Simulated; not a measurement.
Runs of the program on HfTeS. Symmetry: P3m1, No. 156, trigonal system. The conventional cell has a = 3.815 Å, b = 3.815 Å, c = 6.606 Å, α = 90.00°, β = 90.00°, γ = 120.00°. Hf (site symmetry 3m) has 3 S at 2.54 Å and 3 Te at 2.89 Å as nearest neighbours. Te (site symmetry 3m) is surrounded by 3 Hf at 2.89 Å. Around S (site symmetry 3m) lie 3 Hf at 2.54 Å. The cell comes from a database or a generator and needn't be the stable form of this composition.

```tsv
task	cell	cutoff (eV)	basis error allowed	gap on the mesh (eV)	pressure (GPa)	largest force (eV/Å)
single point	as given	254	0.001 eV/atom	none	-1.9	(a)
relaxation of cell and atoms	relaxed to 5 GPa	-	0.002 eV/atom	-	5.0	-
relaxation of cell and atoms	relaxed to 20 GPa	-	0.002 eV/atom	-	20.0	-
relaxation of cell and atoms	relaxed to 10 GPa	-	0.002 eV/atom	-	10.0	-
relaxation of cell and atoms	relaxed	-	0.002 eV/atom	-	0.0	-
single point	atoms moved at random, drawn with an rms of 0.05 Å	268	0.001 eV/atom	none	-1.2	0.65
relaxation of cell and atoms	relaxed to 30 GPa	-	0.002 eV/atom	-	30.0	-
```

Alike in all rows: level PBEsol; potentials or basis all-electron LAPW, scalar-relativistic; no spin polarisation; k mesh 8 × 8 × 4; smearing fermi-dirac 0.05 eV.

**Question.** Fill in the values left out.

**Answer.** (a) 0.13.

Caveats: this functional lacks dispersion, which binds the layers, so the pressure and a relaxed spacing across them are unreliable (some runs).

A k mesh can miss the band edges, and the runs leave out spin-orbit coupling on Hf, Te.

A gap of «none» marks a metal or a gap under the smearing width.

The runs don't all hold the same shells in valence.

Wall-clock times with 3 atoms in the input: PBEsol single point (2 runs), 28 s to 1.9 min each on 2 threads of Arm Neoverse V1; PBEsol cell relaxation (5 runs), 1.8 to 2.3 min each on 2 threads of Arm Neoverse V2. Launch command: `dft run input.yaml --threads 2 --pin off --max-ram 8192MiB --backend cpu --events-out ev --progress --plain --runs-dir out`. The times give a sense of scale, and aren't a controlled comparison. The hosts were shared, and the program was a development build.
